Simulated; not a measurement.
**Debugging a calculation of Co₃W**

The input below was meant for crystalline Co₃W, with PBE, plane waves and PAW.

```yaml
crystal:
  lattice:
    - [5.1199999708, 0.0, 0.0]
    - [-2.5599999854, 4.4340500421, 0.0]
    - [0.0, 0.0, 4.12]
  atoms:
    - { symbol: Co, position: [0.833, 0.666, 0.25], spin: 0.44 }
    - { symbol: Co, position: [0.167, 0.833, 0.75], spin: 0.44 }
    - { symbol: Co, position: [0.334, 0.167, 0.25], spin: 0.44 }
    - { symbol: Co, position: [0.167, 0.334, 0.75], spin: 0.44 }
    - { symbol: Co, position: [0.833, 0.167, 0.25], spin: 0.44 }
    - { symbol: Co, position: [0.666, 0.833, 0.75], spin: 0.44 }
    - { symbol: W, position: [0.3333333333, 0.6666666667, 0.25], spin: -0.15 }
    - { symbol: W, position: [0.6666666667, 0.3333333333, 0.75], spin: -0.15 }
basis:
  ecutwfc: 420
kpoints:
  mp_grid: { grid: [12, 12, 10] }
hamiltonian:
  xc: pbe
scf:
  occupations: { method: fixed }
output:
  forces: true
  stress: true
  eigenvalues: true
  populations: true
magnetization:
  spin_polarized: true
```

Command:

```bash
dft run input.yaml --threads 2 --pin off --max-ram 5120MiB --backend cpu --events-out ev --progress --plain --runs-dir out
```

From the log:

```text
Error: inconsistent input (scf.occupations.method, magnetization): a σ = 0 step fill (method: fixed, or a smearing width below the step floor) with no hard lock on the total moment puts the same N_el/2 bands in each spin channel, which gives a total moment of zero, but the starting moments sum to +2.3400 μB …
```

Task: Which fault does the input hold?
A. Too few SCF iterations allowed
B. Fixed occupations on a metal
C. An atom listed twice
D. No spin polarisation on a magnet
E. A key that the program doesn't know

Result: B. Without a lock, fixed occupations put as many bands into one spin channel as into the other, which a net moment or an odd electron count rules out, and in a metal no fixed count holds at every k-point. The cure is a smearing.

Mended input, as a difference:

```diff
 scf:
-  occupations: { method: fixed }
+  occupations: { method: gaussian, width: 0.1 }
```

The mended run converges, with a pressure of -1.74 GPa, a largest force of 0.767 eV/Å, no gap, site moments (μB) Co +0.40 (×6), W -0.14 (×2).

The mended run took 4.2 min on 2 threads of Intel(R) Xeon(R) Processor @ 2.50GHz (Skylake/Cascade Lake), with other jobs on the host, peak memory 1.4 GiB.